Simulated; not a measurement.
Input of a run:

input

```
crystal:
  lattice:
    - [3.798949, 0.0, 0.0]
    - [0.0, 1.806697, 2.139481]
    - [0.0, -1.806697, 2.139481]
  atoms:
    - { symbol: Ti, position: [0.0, 0.044836, 0.044836] }
    - { symbol: Si, position: [0.5, 0.556664, 0.556664] }
hamiltonian:
  xc: { exchange: pbe, correlation: pbe, exx: { coeff: 0.25, omega: 0.3 } }
  pseudopotentials: { kind: paw }
kpoints:
  mp_grid: { grid: [4, 5, 5] }
scf:
  occupations: { method: fermi_dirac, width: 0.05 }
output:
  forces: true
  stress: true
  eigenvalues: true
```

(1) What does it give for the band gap on the k mesh?

(2) What does it give for the pressure?

Answers

(1) none (metal or under the smearing width).

(2) -1.4 GPa.

Caveat: the k mesh is coarse (spacing up to 0.46 Å⁻¹), so the values aren't converged, least of all with exact exchange; the PAW data sets come from PBE, with cores solved anew for the run's functional, which leaves a small shift of forces and pressure; the thresholds are loose for stress.

Cost: a run of the calculation behind this (2 atoms in its input) needed 19 s (wall time) on 2 threads of Intel Xeon at 2.7 GHz, with a peak memory of 0.76 GiB. The host was shared with other jobs. The program was a development build.
